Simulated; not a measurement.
**TiSi: symmetry broken, then relaxed**

The calculation used DFT PBEsol, scalar-relativistic, plane waves, PAW. The runs took a 420 eV cutoff, a Γ-centred 10×6×8 mesh and Gaussian smearing (0.15 eV). No spin polarisation. Energies are free energies at this smearing, counted from the undisturbed cell; pressure is positive in compression.

Zero of the scan (relaxed at this level; it needn't be the usual structure):

```
Ti Si
1.0
     3.60079    0.00000    0.00000
     0.00000    7.57856    0.00000
     0.00000    0.00000    4.14290
Ti Si
4 4
Cartesian
  0.0000 3.7893 0.2103
  1.8004 3.7893 2.2817
  1.8004 0.0000 2.2817
  0.0000 0.0000 0.2103
  0.0000 5.6839 2.2817
  0.0000 1.8946 2.2817
  1.8004 1.8946 0.2103
  1.8004 5.6839 0.2103
```

The atoms are displaced (Å, in the unstrained cell):

| atom | ux | uy | uz |
| --- | --- | --- | --- |
| Ti1 | 0.027 | 0.025 | -0.005 |
| Ti2 | -0.192 | -0.175 | 0.035 |
| Ti3 | 0.027 | 0.025 | -0.005 |
| Ti4 | 0.027 | 0.025 | -0.005 |
| Si5 | 0.027 | 0.025 | -0.005 |
| Si6 | 0.027 | 0.025 | -0.005 |
| Si7 | 0.027 | 0.025 | -0.005 |
| Si8 | 0.027 | 0.025 | -0.005 |

Cell and atoms are then relaxed.

**Question.** Does the relaxation return to the undisturbed structure?

**Answer.** Yes (up to a choice of domain or origin): same space group and volume, and an energy -0.3 meV/atom from it. The disturbance itself cost 66.4 meV/atom. The final space group reads Cmmm (tolerance 0.05 Å) and the volume changes by -0.13 %.

Final structure:

```
Ti Si
1.0
     3.61926    0.00000    0.00000
     0.00000    7.58877    0.00031
     0.00000    0.00017    4.11079
Ti Si
4 4
Direct
  0.00000 0.50000 0.05075
  0.50000 0.50000 0.55075
  0.50000 0.00000 0.55075
  0.00000 0.00000 0.05075
  0.00000 0.75000 0.55075
  0.00000 0.25000 0.55075
  0.50000 0.25000 0.05075
  0.50000 0.75000 0.05075
```

The relaxation, step by step (energy from the first step; small jumps at an unchanged geometry come where the plane waves are selected anew for the new cell):

```
step  ΔE (meV/atom) largest force component (eV/Å) pressure (GPa)
   1            0.0                           2.790            2.12
   2          -56.9                           0.592            1.39
   3          -66.6                           0.017           -0.30
   4          -66.7                           0.016           -0.03
   5          -66.7                           0.000            0.04
   6          -66.7                           0.000            0.01
   7          -66.7                           0.000            0.01
```

Wall time of the runs with 8 atoms in the input, where recorded: PBEsol single point (2 runs), 31 to 68 s each; PBEsol cell relaxation, 9.5 min. They ran on 2 threads of AMD EPYC 7R43 (Zen 3). Launch command: `dft run input.yaml --threads 2 --pin off --max-ram 5120MiB --backend cpu --events-out ev --progress --plain --runs-dir out`. Each time covers all that its run computed. The hosts were shared with other jobs. The program was a development build.
